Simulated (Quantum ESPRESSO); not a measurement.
Br:

```xyz
4
Lattice="3.3632 -2.3226 0.0000 3.3632 2.3226 0.0000 0.0000 0.0000 8.7023" Properties=species:S:1:pos:R:3 pbc="T T T"
Br    3.3632    0.6266    3.3948
Br    3.3632    1.6959    7.7459
Br    3.3632   -0.6266    5.3075
Br    3.3632   -1.6959    0.9564
```

Program: Quantum ESPRESSO 7.5. Alike in all runs: no spin polarisation; cell as given.

Task: Order these runs on this cell by their band gap on the k mesh, lowest first.
A. level r2SCAN; potentials or basis SG15 PBE 1.2; k mesh 7 × 7 × 3; cutoff (eV) 626; smearing fermi-dirac 0.05 eV; symmetry off; SCF threshold 1e-08 Ry
B. level PBE0; potentials or basis SG15 PBE 1.2; k mesh 6 × 6 × 2; cutoff (eV) 626; smearing fixed; SCF threshold 1e-07 Ry; q mesh for exact exchange 6 × 6 × 2; cutoff for exact exchange 1251.72 eV
C. level LDA; potentials or basis GBRV 1.5 LDA; k mesh 7 × 7 × 3; cutoff (eV) 612; smearing fermi-dirac 0.05 eV; SCF threshold 8e-10 Ry; form of the LDA correlation PZ81

Result: C (1.74 eV), A (2.17 eV), B (3.80 eV).

Caveats: some levels on the path didn't converge (some runs).

A k mesh can miss the band edges, odd and even meshes differently.

Runs at the PBE level aren't shown here.

Wall time of the runs with 4 atoms in the input: LDA band structure, 47 s on 2 MPI ranks of Intel Xeon 6975P-C (Granite Rapids); r2SCAN band structure, 2.5 min on 4 MPI ranks of Intel Xeon 6975P-C (Granite Rapids); PBE0 single point, 12 min on 4 MPI ranks of Arm Neoverse V2. The times give a sense of scale, and aren't a controlled comparison. The hosts were shared with other jobs.
